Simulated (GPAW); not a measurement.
The system is SnS2 (Berndtite-2T).

```
Sn S
1.0
     3.63900    0.00000    0.00000
    -1.81950    3.15147    0.00000
     0.00000    0.00000    5.86800
Sn S
1 2
Direct
  0.00000 0.00000 0.00000
  0.66667 0.33333 0.75000
  0.33333 0.66667 0.25000
```

Base run:

```yaml
Program: GPAW 26.7.0
Functional: GLLB-SC
Potentials_or_basis: the program's PAW data sets (release 1.2.1) made for this functional
Cutoff: 400 eV
Basis: pw
k_mesh: 7 × 7 × 4
Occupations: fermi-dirac, width 0.001 eV
Spin: no spin polarisation
```

Its results: band gap on the k mesh, kohn-sham part alone 1.82 eV, indirect (least direct gap 2.24 eV); electronic dielectric tensor (diagonal) 6.83, 6.83, 5.03.

Q: The run is repeated on the same cell with these changes: functional from GLLB-SC to RPBE. What comes out?

A: Band gap on the k mesh 1.56 eV, indirect (least direct gap 2.02 eV); electronic dielectric tensor (diagonal) 7.53, 7.53, 5.45.

Caveats: the long-wavelength limit can be off by a per cent or two; spin-orbit coupling is left out, which moves the levels of the heavy elements; an odd mesh through Γ misses points on the zone boundary, where band edges often lie; a model potential gives levels but no total energy (some runs); response on these states lacks terms of the Hamiltonian (some runs).

Cost: of two timed runs behind this (inputs of 3 atoms), the shorter took 6.8 min of wall time and the longer 7.2 min, on one thread of Intel Xeon at 2.5 GHz (Skylake/Cascade Lake). The hosts were shared with other jobs.
